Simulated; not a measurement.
**Calculated gradients around a point defect for ZnO with Pb replacing Zn**

Defect: Pb replacing Zn, neutral cell, 32 atoms; a supercell of ZnO (wurtzite type, P6_3mc) built from a structure deposited in the COD, with the ions relaxed around the defect (PBE).

```
Pb Zn O
1.0
     6.49862    0.00000    0.00000
    -3.24931    5.62797    0.00000
     0.00000    0.00000   10.41142
Pb Zn O
1 15 16
Direct
  0.16667 0.33333 0.26897
  0.16667 0.33333 0.73605
  0.17061 0.83531 0.24573
  0.15833 0.82916 0.75098
  0.66469 0.32939 0.24573
  0.67084 0.34167 0.75098
  0.66469 0.83531 0.24573
  0.67084 0.82916 0.75098
  0.33326 0.16674 0.98552
  0.34012 0.15988 0.50997
  0.33326 0.66651 0.98552
  0.34012 0.68025 0.50997
  0.83349 0.16674 0.98552
  0.81975 0.15988 0.50997
  0.83333 0.66667 0.00420
  0.83333 0.66667 0.49271
  0.34525 0.15475 0.17412
  0.33886 0.16114 0.69837
  0.34525 0.69049 0.17412
  0.33886 0.67773 0.69837
  0.80951 0.15475 0.17412
  0.82227 0.16114 0.69837
  0.83333 0.66667 0.19477
  0.83333 0.66667 0.68193
  0.16667 0.33333 0.50194
  0.16667 0.33333 0.93095
  0.17058 0.83529 0.43659
  0.15894 0.82947 0.93890
  0.66471 0.32942 0.43659
  0.67053 0.34106 0.93890
  0.66471 0.83529 0.43659
  0.67053 0.82947 0.93890
```

Sites (sets of like atoms) are named by element and the number of their first atom in this list.

The defect sits at fractional position (0.1667, 0.3333, 0.2690).

Method: Kohn–Sham DFT, PBE, plane waves and PAW, scalar-relativistic, 420 eV cutoff, Γ-centred 3×3×2 k-points, Fermi–Dirac smearing 0.01 eV.

Conventions: |V_zz| ≥ |V_yy| ≥ |V_xx|, η = (V_xx − V_yy)/V_zz, C_Q = eQV_zz/h.

Moments used: Q(17O) = -25.58 mb; Q(67Zn) = 122.0 mb. A dash for C_Q marks nuclei without such a moment.

The last gradient column comes from a run on the pure host: its own cell of 4 atoms at the same lattice, PBE, 12×12×7 k-points, ions relaxed with PBE. Small differences can come from the two k-meshes. Its pressure is 5 GPa.

(1) What gradients do the nuclei at and around the defect feel?

## Answers

(1) The run is not spin-polarised.

| site | atoms alike | distance (Å) | V_zz (10²¹ V/m²) | η | C_Q (MHz) | V_zz (η) in the pure host |
| --- | --- | --- | --- | --- | --- | --- |
| Pb | 1 | 0.00 | -3.66 | 0.00 | – | Zn 0.52 (0.00) |
| O17 | 3 | 2.24 | -2.52 | 0.10 | 1.56 | -0.27 (0.00) |
| O25 | 1 | 2.43 | -5.82 | 0.00 | 3.60 | -0.27 (0.00) |
| Zn10 | 3 | 3.18 | -2.97 | 0.50 | -8.76 | 0.52 (0.00) |
| Zn3 | 3 | 3.26 | -1.94 | 0.29 | -5.71 | 0.52 (0.00) |
| Zn9 | 3 | 3.50 | 2.59 | 0.06 | 7.63 | 0.52 (0.00) |
| O26 | 1 | 3.52 | -1.26 | 0.00 | 0.778 | -0.27 (0.00) |
| O27 | 3 | 3.69 | 1.03 | 0.09 | -0.635 | -0.27 (0.00) |
| O23 | 1 | 3.83 | -0.56 | 0.00 | 0.349 | -0.27 (0.00) |
| O24 | 1 | 5.71 | 0.20 | 0.00 | -0.123 | -0.27 (0.00) |
| Zn4 | 3 | 5.98 | -0.48 | 0.67 | -1.41 | 0.52 (0.00) |

The nearest sites are listed, then the nearest (where missing) and the farthest of each element: 11 of 16 sites, with |V_zz| up to 1.83 on the others.

Against the pure host, among the host's own atoms, the gradient tensor moves most on O25 at 2.43 Å, by 5.55 along its most changed direction (V_zz from -0.27 to -5.82); on Zn4, the farthest listed (5.98 Å), it moves by 0.34. On O17, Zn10, Zn3, O27 and Zn4 the largest value lies along another axis than in the host, so the two V_zz can't be compared directly. On O24 the defect's part outweighs the host's, and V_zz turns sign along the same axis.

The impurity has 4 O at 2.24–2.43 Å.

The defect repeats with the cell of 32 atoms, so it feels its images. Zn3, O27, O23, O24 and Zn4 lie about as near to a second image as to the first, so V_zz and η there (zeros too) aren't those beside a lone defect. The relaxation keeps the site symmetry 3m of the start, so the impurity can move only along its axis; a start off the site could end lower. Spin–orbit coupling is left out, which by the program's warning shifts gradients at and beside heavy atoms such as Pb by some per cent, and by up to a factor of two. The cell keeps the host's lattice, and with the defect in it the PBE pressure is 10 GPa.

The relaxation (9 steps) took 7.8 min of wall time (7.8 min of CPU time) and 1.1 GiB at its peak, on 1 thread of Arm Neoverse V2 (aarch64; 32 cores open to the job, memory cap 3.0 GiB, no GPU), a shared host with a load of 0.5 a core.
